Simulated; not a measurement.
## AlGaAs2 (R3m), two-dimensional strain map

Level of theory: DFT r2SCAN, scalar-relativistic, plane waves, PAW. The runs took a 500 eV cutoff, a Γ-centred 12×12×12 mesh and Gaussian smearing (0.05 eV). No spin polarisation. Energies are free energies at this smearing, counted from the undisturbed cell; pressure is positive in compression.

Reference structure (as given, not relaxed at this level; it stands at 0.1 GPa, and it needn't be the usual structure):

```xyz
4
Lattice="2.0057 1.1580 6.5459 -2.0057 1.1580 6.5459 0.0000 -2.3159 6.5459" Properties=species:S:1:pos:R:3 pbc="T T T"
Al    0.0000    0.0000   19.6329
Ga    0.0000    0.0000    9.8213
As    0.0000    0.0000    2.4516
As    0.0000    0.0000   12.2788
```

The cell is strained by p along both x and y and by q along z, fractional coordinates fixed. Points are written (p, q).

Energy above the undisturbed cell in meV/atom (a dash: not computed):

```csv
p \ q,-0.080,-0.040,0.000,0.040,0.080
-0.080,405.1,290.4,238.0,229.4,250.7
-0.040,185.9,–,52.7,–,94.6
0.000,107.6,–,0.0,–,62.9
0.080,214.8,–,142.4,–,230.8
```

Pressure in GPa:

```csv
p \ q,-0.080,-0.040,0.000,0.040,0.080
-0.080,31.9,24.6,19.0,14.7,11.5
-0.040,17.9,–,7.6,–,2.0
0.000,8.6,–,0.1,–,-4.2
0.080,-1.5,–,-7.5,–,-10.1
```

Gap on the k-mesh in eV:

```csv
p \ q,-0.080,-0.040,0.000,0.040,0.080
-0.080,1.25,1.17,1.02,0.85,0.67
-0.040,1.33,–,1.43,–,1.00
0.000,1.12,–,1.34,–,0.80
0.080,0.34,–,0.26,–,0.00
```

Where the gap reads zero the k-mesh, chosen for the insulator, is on the coarse side.

Run times: 14 of the runs behind this (r2SCAN single point; inputs of 4 atoms) took 32 s to 6.5 min of wall time each (median 46 s), on one thread of AMD EPYC (Zen 3) or Intel Xeon 6975P-C (Granite Rapids). Launch command: `dft run input.yaml --threads 1 --pin off --max-ram 2560MiB --backend cpu --events-out ev --progress --plain --runs-dir out`. The hosts were shared with other jobs. The program was a development build.
